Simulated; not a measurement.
LaMg under changes of volume

One of the cells (31.167 Å³/atom); the others are scaled copies at fixed shape and fractional positions:

```
La Mg
1.0
     3.96500    0.00000    0.00000
     0.00000    3.96500    0.00000
     0.00000    0.00000    3.96500
La Mg
1 1
Direct
  0.50000 0.50000 0.50000
  0.00000 0.00000 0.00000
```

- Program: an electronic-structure code
- Functional: PBEsol
- Potentials or basis: built-in PAW
- Cutoff: 420 eV (not typed: the program's choice for these potentials)
- k mesh: 7 × 7 × 7
- Occupations: fermi-dirac, width 0.05 eV
- Spin: no spin polarisation

```csv
volume (Å³/atom),energy over the lowest point (meV/atom),pressure (GPa)
29.297,2.12,1.0
29.921,0.00,0.2
30.544,0.88,-0.6
31.167,4.48,-1.2
31.791,10.59,-1.9
32.414,18.96,-2.4
33.037,?,?
```

Task: What does the run at 33.037 Å³/atom give?

Result: Energy over the lowest point 29.41 meV/atom; pressure -2.9 GPa.

Worked out: A Birch-Murnaghan fit of order 3 (a polynomial in V^(-2/3)) to the other rows has its minimum at 30.04 Å³/atom with B0 = V·E''(V) = 36 GPa and B' = 3.4. It gives 29.41 meV/atom at 33.037 Å³/atom, against the run's 29.41, and -dE/dV = -2.9 GPa, against -2.9.

Energies are extrapolated to zero smearing.

Caveats: the PAW data sets come from PBE, with cores solved anew for the run's functional, which leaves a small shift of forces and pressure.

Timing: 7 timed runs behind this (PBEsol single point; inputs of 2 atoms) took 1.3 to 1.6 s of wall time each (median 1.4 s), on 2 threads of Intel Xeon Platinum 8259CL (Skylake/Cascade Lake). Launch command: `dft run input.yaml --threads 2 --pin off --max-ram 5632MiB --backend cpu --events-out ev --progress --plain --runs-dir out`. The hosts were shared with other jobs. The program was a development build.
